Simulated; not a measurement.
Crystal: Cr.

```
Cr
1.0
    -1.48445    1.48445    1.48445
     1.48445   -1.48445    1.48445
     1.48445    1.48445   -1.48445
Cr
1
Direct
  0.00000 0.00000 0.00000
```

Base run:

```yaml
Program: an electronic-structure code
Functional: PBEsol
Potentials_or_basis: built-in PAW
Cutoff: "420 eV (not typed: the program's choice for these potentials)"
k_mesh: 10 × 10 × 10
Occupations: fermi-dirac, width 0.05 eV
Spin: collinear spin, ferromagnetic start
Starting_moments: "[3.8] μB"
Fixed_moment: 3.8 μB
```

Its results: pressure 40.3 GPa; site moments Cr +3.29 μB.

**Question.** The run is repeated on the same cell with these changes: fixed moment from 3.8 μB to 1.5 μB; moments at the start from [3.8] to [1.5]. What comes out?

**Answer.** Pressure -16.4 GPa; site moments Cr +1.34 μB.

Caveats: the total moment is fixed, so each spin has its own Fermi level; the PAW data sets come from PBE, with cores solved anew for the run's functional, which leaves a small shift of forces and pressure; the thresholds are loose for stress; the pressure on the cell as given is tens of GPa (some runs).

Cost: of two timed runs behind this (PBEsol single point), the shorter took 0.68 s of wall time and the longer 0.69 s, on 2 threads of Arm Neoverse V2. Launch command: `dft run input.yaml --threads 2 --pin off --max-ram 5632MiB --backend cpu --events-out ev --progress --plain --runs-dir out`. The hosts were shared, and the program was a development build.
